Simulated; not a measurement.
**Al3Ni2: do energies and stresses tell the same story?**

Level of theory: DFT PBE, scalar-relativistic, plane waves, PAW.

Plane waves to 420 eV, a k mesh through Γ of 12×12×8 on the computed 5-atom cell and Gaussian smearing (0.10 eV); no spin polarisation.

Relaxed cell: P-3m1, a = 4.043 Å, b = 4.043 Å, c = 4.905 Å, α = 90.00°, β = 90.00°, γ = 120.00°, 5 atoms in the primitive cell.

Energies at zero smearing and pressures from the stress tensor, at volumes with shape and atoms relaxed:
```
V (Å³/atom) E − E(first) (meV/atom) P (GPa)
     12.220                     0.00    22.27
     12.636                   -48.59    15.30
     13.053                   -80.44     9.37
     13.470                   -98.05     4.32
     13.886                  -103.52     0.02
     14.303                   -98.65    -3.65
     14.719                   -84.99    -6.76
     15.275                   -55.32   -10.21
```

Question: Check P = −dE/dV between neighbouring volumes, and get the bulk modulus from the pressures alone.

Answer: With 1 eV/Å³ = 160.2 GPa:
```csv
middle V (Å³/atom),−ΔE/ΔV (GPa),mean P (GPa)
12.428,18.686,18.787
12.845,12.250,12.337
13.261,6.772,6.847
13.678,2.104,2.170
14.095,-1.870,-1.813
14.511,-5.256,-5.205
14.997,-8.558,-8.486
```

The two differ by 0.10 GPa at most. The mean of two end pressures misses the average over a step by about ΔV² P″/12, up to 0.09 GPa here; with that taken off 0.01 GPa remains. Around V = 13.886 Å³/atom, the two neighbours give B = −V ΔP/ΔV = 13.886 × 7.97 / 0.833 = 132.8 GPa, against B0 = 132.0 GPa from the Birch–Murnaghan fit of the energies.

A ferromagnetic start lost its moments in a first run, so spin was left out; other magnetic orders weren't tried.

Wall-clock times with 5 atoms in the input, where recorded: PBE fixed-volume relaxation (7 runs), 51 to 65 s each; PBE cell relaxation, 69 s; PBE single point, 2 min. They ran on one thread of Arm Neoverse V1. Launch command: `dft run input.yaml --threads 1 --pin off --max-ram 2560MiB --backend cpu --events-out ev --progress --plain --runs-dir out`. Each time covers all that its run computed. The hosts were shared with other jobs. The program was a development build.
